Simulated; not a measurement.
# Relaxing SrC₂

Theory: DFT r2SCAN, scalar-relativistic, plane waves, PAW. Run with 500 eV cutoff, 8×8×4 k-mesh, Gaussian smearing of 0.02 eV, no spin polarisation.

What was changed: relaxed at 50 GPa.

Other phases may be more stable at this pressure.

Command:

```bash
dft run input.yaml --threads 1 --pin off --max-ram 2560MiB --backend cpu --events-out ev --progress --plain --runs-dir out
```

Input:

```yaml
crystal:
  lattice:
    - [3.228087869, -1.8220745099, 0.2512734515]
    - [3.228087869, 1.8220745099, 0.2512734515]
    - [-1.5559366961, 0.0, 6.5809182441]
  atoms:
    - { symbol: Sr, position: [0.8699169549, 0.1300830451, 0.25] }
    - { symbol: Sr, position: [0.1300830451, 0.8699169549, 0.75] }
    - { symbol: C, position: [0.1680619182, 0.4308616073, 0.0486337656] }
    - { symbol: C, position: [0.5691383927, 0.8319380818, 0.4513662344] }
    - { symbol: C, position: [0.8319380818, 0.5691383927, 0.9513662344] }
    - { symbol: C, position: [0.4308616073, 0.1680619182, 0.5486337656] }
basis:
  ecutwfc: 500
kpoints:
  mp_grid: { grid: [8, 8, 4] }
hamiltonian:
  xc: r2scan
scf:
  occupations: { method: gaussian, width: 0.02 }
output:
  forces: true
  stress: true
  eigenvalues: true
relax:
  adjacent_minimum: "off"
  f_tol: 0.008
  max_steps: 50
  cell: { stress_tol: 0.08, p_target: 50.0 }
```

F is the free energy. Steps run on the plane waves of an earlier cell, but the last one, and at times one on the way, on a freshly chosen basis, so a repeated geometry can differ a little in energy. The relaxation lowers the enthalpy F + PV at the target pressure, so F itself can rise.

Steps:

```
step F − F(1) (eV) largest force component (eV/Å) V (Å³/atom) P (GPa)
   1         0.0000                           1.876       13.140    42.04
   2         2.8440                           0.636       11.560    66.00
   3         1.4753                           0.403       12.116    51.19
   4         1.5872                           0.582       11.977    48.03
   5         2.1217                           0.376       11.606    47.00
   6         2.8560                           0.333       11.125    51.03
   7         3.4117                           0.910       10.740    48.90
   8         3.9340                           2.099       10.293    52.24
   9         3.8869                           4.701        9.899    55.88
  10         4.2777                           3.493        9.560    68.08
  11         1.8733                           1.693       10.174    44.63
  12         1.6452                           0.653       10.043    47.86
  13         1.7180                           0.070        9.940    49.01
  14         1.7198                           0.010        9.936    49.44
  15         1.7533                           0.023        9.918    50.13
  16         1.7455                           0.020        9.922    50.12
  17         1.7376                           0.003        9.926    49.98
  18         1.7378                           0.005        9.926    50.13
  19         1.7300                           0.008        9.930    50.01
  20         1.7300                           0.008        9.930    50.01
```

Relaxed structure:

```xyz
6
Lattice="3.6112 -1.2822 0.5905 3.6112 1.2822 0.5905 -1.0247 0.0000 6.2667" Properties=species:S:1:pos:R:3 pbc="T T T"
Sr    3.3550   -1.2823    2.1571
Sr    2.8427    1.2823    5.2905
C     2.0883    0.0000    0.3417
C     4.6218    0.0000    3.9726
C     4.1095    0.0000    7.1059
C     1.5760    0.0000    3.4751
```

It takes space group Cmmm (No. 65, orthorhombic). Conventional cell: a = 2.564 Å, b = 7.318 Å, c = 3.175 Å, α = 90.00°, β = 90.00°, γ = 90.00°. Around Sr (site symmetry mmm) lie 12 C at 2.56 to 2.65 Å and 2 Sr at 2.56 Å. C (site symmetry m2m) has 2 C at 1.40 Å as nearest neighbours.

The run converged. Time: 6.5 min on 1 thread of Arm Neoverse V1 (shared host), peak memory 0.64 GiB.